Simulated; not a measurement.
# Calculated field gradients at the nuclei for Mg₃Si₂H₄O₉

The cell is a Materials Project structure (computed, not necessarily an observed phase), taken as it stands.

Space group P31m (No. 157); a = 5.3714, c = 7.3776 Å, γ = 120.00°.

| site | Wyckoff | site symmetry | x | y | z |
| --- | --- | --- | --- | --- | --- |
| Mg | 3c | ..m | 0.3314 | 0.0000 | 0.4588 |
| Si | 2b | 3.. | 0.3333 | 0.6667 | 0.0772 |
| H6 | 1a | 3.m | 0.0000 | 0.0000 | 0.1770 |
| H7 | 3c | ..m | 0.3495 | 0.3495 | 0.7228 |
| O10 | 1a | 3.m | 0.0000 | 0.0000 | 0.3081 |
| O11 | 2b | 3.. | 0.3333 | 0.6667 | 0.2954 |
| O13 | 3c | ..m | 0.5114 | 0.0000 | 0.9941 |
| O16 | 3c | ..m | 0.6646 | 0.0000 | 0.5915 |

One atom of each set is listed.

The numbers come from a DFT calculation (PBE, plane waves and PAW, scalar-relativistic, 420 eV cutoff, Γ-centred 5×5×3 k-points, Fermi–Dirac smearing 0.02 eV).

Conventions: |V_zz| ≥ |V_yy| ≥ |V_xx|, η = (V_xx − V_yy)/V_zz, C_Q = eQV_zz/h.

Mg-25: I = 5/2, Q = 199.4 mb; H-2: I = 1, Q = 2.858 mb; 17O: I = 5/2, Q = -25.58 mb. Nuclear quadrupole moments: year-2017 set (Pyykkö).

```tsv
site	atoms	first shell	V_zz (10²¹ V/m²)	η	C_Q (MHz)
Mg	3	6 O at 2.04–2.16 Å	0.71	0.86	3.41
Si	2	4 O at 1.61–1.67 Å	-1.98	0.00	–
H6	1	1 O at 0.97 Å	4.48	0.00	0.310
H7	3	1 O at 0.97 Å; also 1 O at 2.14 Å	4.18	0.01	0.289
O10	1	1 H at 0.97 Å, 3 Mg at 2.10 Å	13.86	0.00	-8.57
O11	2	1 Si at 1.61 Å, 3 Mg at 2.16 Å	5.39	0.00	-3.34
O13	3	2 Si at 1.67 Å, angle 137°	9.67	0.26	-5.98
O16	3	1 H at 0.97 Å, 3 Mg at 2.04 Å	12.80	0.00	-7.92
```

An axis of threefold or higher order runs through Si, H6, O10 and O11, so V_zz lies along it and η is zero. At H7 V_zz points along its bond to O (within 1°). At O13 V_zz runs parallel to the line that joins its two neighbours (within 1°). At O16 V_zz points along its shortest bond, to H (within 1°).

Si has no stable isotope with a ground-state quadrupole moment in the table, so no C_Q is given.

The run behind this (18 atoms in its input) took 22 s of wall time on one thread of Arm Neoverse V1. Launch command: `dft run input.yaml --threads 1 --pin off --max-ram 2560MiB --backend cpu --events-out ev --progress --plain --runs-dir out`. The host was shared with other jobs. The program was a development build.
